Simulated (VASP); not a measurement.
**A vacancy on the O site in a supercell of MgO**

How easily does a vacancy on the O site form in MgO? The host is relaxed first, then a supercell is run with and without the defect. The start is a computed cell from the Materials Project.

Program: VASP 6.6.1. Level of theory: PBE; plane waves and PAW (Mg, O), in the first sound run; inputs show where later runs differ. Results are calculated unless marked as measured.

The experiments to compare with:

“Fully strained epitaxial Ti1-xMgxN(001) layers” (2019, arxiv:1901.10525) reports for MgO, rock salt, by XRD reciprocal space map, 113 reflection (commercial single-crystal MgO(001) substrate): lattice constant a (cubic lattice constant of substrate) 4.212 ± 0.001 Å.

For MgO, rocksalt (bulk crystal), “Electronic structure of alkaline earth and post-transition metal oxides” (2009, arxiv:0908.1581) quotes earlier work: band gap (literature experimental gap) 7.83 eV [Literature value based on experiment; other listed experimental values range from 7.7 to …].

## (1) The host crystal

Symmetry: Fm-3m, No. 225, cubic system. The conventional cell has a = 4.194 Å, b = 4.194 Å, c = 4.194 Å, α = 90.00°, β = 90.00°, γ = 90.00°. Nearest to Mg lie 6 O at 2.10 Å. Nearest to O lie 6 Mg at 2.10 Å. Farther neighbours and most contacts between anions are not listed.

Structure file:

```xyz
2
Lattice="0.0000 2.0970 2.0970 2.0970 0.0000 2.0970 2.0970 2.0970 0.0000" Properties=species:S:1:pos:R:3 pbc="T T T"
Mg    0.0000    0.0000    0.0000
O     2.0970    2.0970    2.0970
```

## (2) The host at zero pressure

The later steps need the crystal at this functional's own lattice; a raised cutoff keeps the stress reliable while the cell changes.

Contents of INCAR:

```
SYSTEM = MgO
PREC = Accurate
ENCUT = 520
EDIFF = 1E-06
NELM = 120
ISMEAR = 0
SIGMA = 0.05
LREAL = .FALSE.
ALGO = Normal
GGA = PE
NBANDS = 10
LORBIT = 11
LWAVE = .FALSE.
LCHARG = .FALSE.
LASPH = .TRUE.
IBRION = 2
NSW = 40
ISIF = 3
EDIFFG = -0.02
POTIM = 0.4
```

Contents of POSCAR:

```
MgO
1.0
    0.0000000000      2.0970013927      2.0970013927
    2.0970013927      0.0000000000      2.0970013927
    2.0970013927      2.0970013927      0.0000000000
Mg O
1 1
Direct
    0.0000000000      0.0000000000      0.0000000000
    0.5000000000      0.5000000000      0.5000000000
```

Contents of KPOINTS:

```
Automatic mesh
0
Gamma
6 6 6
0 0 0
```

Potentials, in the order of the species: Mg and O (PBE family, release 64).

Run with:

```
> export OMP_NUM_THREADS=5
> mpirun -np 1 vasp_std
```

The program printed:

```text
[banner, memory and clock lines left out]
running    1 mpi-ranks, on    1 nodes
 distrk:  each k-point on    1 cores,    1 groups
 distr:  one band on    1 cores,    1 groups
 Offloading initialized ...    1 GPUs detected
 POSCAR found type information on POSCAR MgO
 POSCAR found :  2 types and       2 ions
 LDA part: xc-table for (Slater+PW92), standard interpolation
 POSCAR, INCAR and KPOINTS ok, starting setup
 FFT: planning ... GRIDC
 FFT: planning ... GRID_SOFT
 FFT: planning ... GRID
 WAVECAR not read
 entering main loop
       N       E                     dE             d eps       ncg     rms          rms(c)
DAV:   1     0.134649201121E+02    0.13465E+02   -0.47672E+03   352   0.714E+02
DAV:   2    -0.128103854684E+02   -0.26275E+02   -0.25965E+02   364   0.147E+02
DAV:   3    -0.134587947886E+02   -0.64841E+00   -0.64741E+00   372   0.190E+01
DAV:   4    -0.134606328078E+02   -0.18380E-02   -0.18380E-02   344   0.109E+00
DAV:   5    -0.134606377210E+02   -0.49132E-05   -0.49131E-05   358   0.616E-02    0.723E+00
DAV:   6    -0.119147797727E+02    0.15459E+01   -0.89941E+00   322   0.179E+01    0.222E+00
DAV:   7    -0.119025890897E+02    0.12191E-01   -0.44926E-02   332   0.212E+00    0.133E+00
DAV:   8    -0.118974572547E+02    0.51318E-02   -0.25182E-02   324   0.196E+00    0.195E-01
DAV:   9    -0.118972518442E+02    0.20541E-03   -0.31347E-04   354   0.136E-01    0.118E-01
DAV:  10    -0.118972884572E+02   -0.36613E-04   -0.37097E-04   336   0.156E-01    0.765E-03
DAV:  11    -0.118972897776E+02   -0.13204E-05   -0.14596E-06   358   0.112E-02    0.494E-03
DAV:  12    -0.118972897042E+02    0.73443E-07   -0.61466E-07   170   0.671E-03
   1 F= -.11897290E+02 E0= -.11897290E+02  d E =-.118973E+02
 curvature:   0.00 expect dE= 0.000E+00 dE for cont linesearch  0.000E+00
 trial: gam= 0.00000 g(F)=  0.300E-62 g(S)=  0.293E-01 ort = 0.000E+00 (trialstep = 0.100E+01)
 search vector abs. value=  0.293E-01
 bond charge predicted
       N       E                     dE             d eps       ncg     rms          rms(c)
DAV:   1    -0.120011085640E+02   -0.10382E+00   -0.17927E+00   324   0.113E+01    0.227E+00
DAV:   2    -0.119115898900E+02    0.89519E-01   -0.59095E-01   322   0.474E+00    0.216E-01
DAV:   3    -0.119107868793E+02    0.80301E-03   -0.58598E-03   322   0.746E-01    0.126E-01
DAV:   4    -0.119103793073E+02    0.40757E-03   -0.49060E-04   332   0.204E-01    0.385E-02
DAV:   5    -0.119103645162E+02    0.14791E-04   -0.77439E-05   330   0.555E-02    0.771E-03
DAV:   6    -0.119103638225E+02    0.69373E-06   -0.14567E-06   174   0.855E-03
   2 F= -.11910364E+02 E0= -.11910364E+02  d E =-.130741E-01
 trial-energy change:   -0.013074  1 .order   -0.013403   -0.029329    0.002524
 step:   0.9160(harm=  0.9208)  dis= 0.00000  next Energy=   -11.910470 (dE=-0.132E-01)
 bond charge predicted
       N       E                     dE             d eps       ncg     rms          rms(c)
DAV:   1    -0.119111104220E+02   -0.74591E-03   -0.12724E-02   324   0.959E-01    0.191E-01
DAV:   2    -0.119104819745E+02    0.62845E-03   -0.41538E-03   322   0.396E-01    0.190E-02
DAV:   3    -0.119104747254E+02    0.72491E-05   -0.44463E-05   322   0.654E-02    0.112E-02
DAV:   4    -0.119104723257E+02    0.23997E-05   -0.36324E-06   310   0.173E-02    0.331E-03
DAV:   5    -0.119104724869E+02   -0.16127E-06   -0.56640E-07   160   0.485E-03
   3 F= -.11910472E+02 E0= -.11910472E+02  d E =-.131828E-01
 curvature:  -0.46 expect dE=-0.486E-09 dE for cont linesearch -0.486E-09
 trial: gam= 0.00000 g(F)=  0.282E-62 g(S)=  0.106E-08 ort =-0.557E-05 (trialstep = 0.983E+00)
 search vector abs. value=  0.116E-08
 reached required accuracy - stopping structural energy minimisation
```

Run time: 30 s. Hardware: 1 × NVIDIA H100 80GB HBM3, 81559 MiB with 1 MPI rank of AMD EPYC 7R13 (Zen 3), card shared with another run, shared host; peak memory 1.6 GiB.

Lines that name or quote the potential files are left out of all logs, and their timing lines are given in words.

From OUTCAR (step 2):

```text
ion  position               nearest neighbor table
   1  0.000  0.000  0.000-   2 2.10   2 2.10   2 2.10   2 2.10   2 2.10   2 2.10
   2  0.500  0.500  0.500-   1 2.10   1 2.10   1 2.10   1 2.10   1 2.10   1 2.10

  LATTYP: Found a face centered cubic cell.
 ALAT       =     4.1940027854

 Subroutine GETGRP returns: Found 48 space group operations
 (whereof 48 operations were pure point group operations)

The static configuration has the point symmetry O_h .

 Found     16 irreducible k-points:

   k-points           NKPTS =     16   k-points in BZ     NKDIM =     16   number of bands    NBANDS=     10

   dimension x,y,z NGX =    24 NGY =   24 NGZ =   24
   dimension x,y,z NGXF=    48 NGYF=   48 NGZF=   48

   ENCUT  =  520.0 eV  38.22 Ry    6.18 a.u.   5.51  5.51  5.51*2*pi/ulx,y,z

   NELECT =       8.0000    total number of electrons

 k-points in reciprocal lattice and weights: Automatic mesh
   0.00000000  0.00000000  0.00000000       0.005
   0.16666667  0.00000000  0.00000000       0.037
   0.33333333  0.00000000  0.00000000       0.037
   0.50000000  0.00000000  0.00000000       0.019
   0.16666667  0.16666667  0.00000000       0.028
   0.33333333  0.16666667  0.00000000       0.111
   0.50000000  0.16666667  0.00000000       0.111
  -0.33333333  0.16666667  0.00000000       0.111
  -0.16666667  0.16666667  0.00000000       0.056
[...]
-0.33333333  0.33333333  0.16666667       0.111
  -0.33333333  0.50000000  0.16666667       0.056

 average (electrostatic) potential at core
       1 -35.2897       2 -69.7434

 E-fermi :   3.3197

 k-point     1 :       0.0000    0.0000    0.0000
  band No.  band energies     occupation
      1     -14.1339      2.00000
      2       3.0053      2.00000
      3       3.0053      2.00000
      4       3.0053      2.00000
      5       7.4955      0.00000
      6      18.6647      0.00000
      7      18.6647      0.00000
      8      18.6647      0.00000
      9      22.5172      0.00000
    ...

 k-point     2 :       0.1667    0.0000    0.0000
  band No.  band energies     occupation
      1     -13.8629      2.00000
      2       1.5147      2.00000
      3       2.8385      2.00000
      4       2.8385      2.00000
      5       8.9222      0.00000
      6      16.3405      0.00000
      7      19.2093      0.00000
      8      19.2093      0.00000
      9      22.9346      0.00000
    ...

 k-point     3 :       0.3333    0.0000    0.0000
  band No.  band energies     occupation
      1     -13.2564      2.00000
      2      -0.5890      2.00000
      3       2.5261      2.00000
      4       2.5261      2.00000
      5      10.4771      0.00000
      6      15.1181      0.00000
      7      19.3457      0.00000
      8      19.3457      0.00000
      9      23.6342      0.00000
    ...

  Total       -0.0001352     -0.0001352     -0.0001352     -0.0000000     -0.0000000      0.0000000
  in kB       -0.0113163     -0.0113163     -0.0113163     -0.0000000     -0.0000000      0.0000000
  external PRESSURE =      -0.0113163 kB  Pullay stress =       0.0000000 kB

  energy-cutoff  :      520.00
  volume of cell :       19.15
      direct lattice vectors                 reciprocal lattice vectors
    -0.000000000  2.123384787  2.123384787    -0.235473101  0.235473101  0.235473101
     2.123384787  0.000000000  2.123384787     0.235473101 -0.235473101  0.235473101
     2.123384787  2.123384787  0.000000000     0.235473101  0.235473101 -0.235473101

 POSITION                                       TOTAL-FORCE (eV/Angst)
 -----------------------------------------------------------------------------------
      0.00000      0.00000      0.00000         0.000000      0.000000     -0.000000
      2.12338      2.12338      2.12338         0.000000     -0.000000      0.000000
 -----------------------------------------------------------------------------------
    total drift:                               -0.000000     -0.000000      0.000000

  FREE ENERGIE OF THE ION-ELECTRON SYSTEM (eV)
  ---------------------------------------------------
  free  energy   TOTEN  =       -11.9104724869 eV

  energy  without entropy=      -11.9104724869  energy(sigma->0) =      -11.91047249

 reached required accuracy - stopping structural energy minimisation

 total charge
# of ion       s       p       d       tot
------------------------------------------
    1        0.145   0.172   0.075   0.391
    2        1.543   3.547   0.000   5.089
--------------------------------------------------
tot          1.688   3.718   0.075   5.481

[... 3 further parts left out ...]
```

The gap is read on the k-mesh alone, so it is an upper bound where the band edges lie off the mesh. The run keeps the 48 symmetry operations of its start, so it cannot find a distortion of lower symmetry.

Relaxation path:

```
step  energy less that of the first step (eV)  largest force (eV/Å)  pressure (GPa)  volume (Å³)
   1                                   0.0000                0.0000            6.18        18.44
   2                                  -0.0131                0.0000           -0.51        19.21
   3                                  -0.0132                0.0000            0.00        19.15
```

```
conventional cell, symmetrised  before  after  change
                         a (Å)   4.194  4.247  +1.3 %
                         b (Å)   4.194  4.247  +1.3 %
                         c (Å)   4.194  4.247  +1.3 %
              volume (Å³/atom)    9.22   9.57  +3.8 %
```

Final coordinates:

```xyz
2
Lattice="0.0000 2.1234 2.1234 2.1234 0.0000 2.1234 2.1234 2.1234 0.0000" Properties=species:S:1:pos:R:3 pbc="T T T"
Mg    0.0000    0.0000    0.0000
O     2.1234    2.1234    2.1234
```

A gap read on the k-mesh alone can miss the band edges.

This step gave:

| Item | Value |
| --- | --- |
| electronic cycles | 23 |
| electrons | 8 |
| free energy (TOTEN) | -11.91 eV |
| Fermi energy | 3.320 eV |
| labelled metallic, from the levels on this mesh | no |
| gap on the k-mesh | 4.490 eV |
| least direct gap on the k-mesh | 4.490 eV |

The run ended after 3 ionic steps, 0.013 eV below its first step, once forces and stress met EDIFFG = -0.02.

(Part 1 of 15 ends here.)

[Lines on the potential files, build, host, timing and source positions are cut from VASP's logs without a mark.]

[Logs are printed without paths, hosts, clocks, repeated set-up lines and the standing remarks that a program may print on its own settings, such as how far it seeks lower states.]

[Hosts, paths, dates, database ids (printed as entryN), source tags and the programs' standing remarks are cut or masked in the printed files.]

[In band tables of VASP the shares of atoms and orbitals are scaled to a sum of 1 inside the atoms' spheres.]

[Runs that stopped without an error message from VASP are left out.]
